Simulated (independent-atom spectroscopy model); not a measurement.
## Rb₂ZrCl₆: electron backscattering and penetration

Material: Rb₂ZrCl₆, density 2.992 g/cm³ (from a cell in the Crystallography Open Database). Monte Carlo simulation with 6000 electron tracks, free-atom Dirac elastic cross sections and the Joy-Luo stopping power; no straggling, secondaries or channelling.

Beam tilt 45° from the normal.

```
beam (keV)  backscatter coefficient  mean exit energy / beam energy  depth holding 99 % of tracks (nm)  median deposition depth (nm)  radius holding 90 % of exits (nm)
        20                     0.40                            0.73                               2900                           830                               1800
        25                     0.40                            0.73                               4200                          1200                               2600
        30                     0.39                            0.74                               5700                          1700                               3500
```

Run: 2.1 s of CPU time on 1 thread of Intel(R) Xeon(R) Processor @ 2.60GHz (shared host), peak memory 0.87 GiB.
